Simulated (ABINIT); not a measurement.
Wanted: the native input for an ABINIT 10.8.3 (patched build) run.

```yaml
Task: single point
Functional: PBE
Potentials_or_basis: JTH PAW PBE v2.0
Cutoff: 707 eV
k_mesh: 8 × 8 × 6
Occupations: fermi-dirac, width 0.05 eV
Spin: no spin polarisation
Fine-grid_cutoff: 1306.15 eV
Exchange_and_correlation_inside_the_PAW_spheres: full angular mesh (pawxcdev 0, this build's default; the released program takes 1)
```

The structure of ZrTiN2 lies in POSCAR:

```
ZrTiN2
1.0
    3.1587430000      0.0000000000      0.0000000000
    0.0000000000      3.1587430000      0.0000000000
    0.0000000000      0.0000000000      4.4596630000
Zr Ti N
1 1 2
Direct
    0.0000000000      0.0000000000      0.0000000000  Zr
    0.5000000000      0.5000000000      0.5000000000  Ti
    0.5000000000      0.5000000000      0.0000000000  N
    0.0000000000      0.0000000000      0.5000000000  N
```

The cell comes from a database or a generator and needn't be the stable form of this composition.

These files were run (other wordings do the same):

run.abi

```
pp_dirpath "./"
pseudos "Zr.GGA_PBE-JTH.xml, Ti.GGA_PBE-JTH.xml, N.GGA_PBE-JTH.xml"

structure "poscar:POSCAR"
natom 4

ecut 26.0
pawecutdg 48.0

kptopt 1
ngkpt 8 8 6
nshiftk 1
shiftk 0.0 0.0 0.0

ixc 11

nband 21
occopt 3
tsmear 0.05 eV

nstep 100
tolvrs 1.0e-9

iomode 3
prtwf 0
prteig 0
prtebands 0
enunit 2
prtden 1
prtvha 1
prtvclmb 1
prtpot 1
```

Potentials or basis: JTH PAW PBE v2.0.

Launch:

```console
$ abinit run.abi > log 2>&1
```

It gave:

```
Pressure                                              : -2.6 GPa
Band gap on the k mesh                                : none (metal or under the smearing width)
Valence electrons inside the program's atomic spheres : Zr 9.11; Ti 10.19; N 2.56, 2.53
```

Run time: 68 s on 1 thread of Intel(R) Xeon(R) 6975P-C (Granite Rapids), with other jobs on the host, peak memory 0.19 GiB.
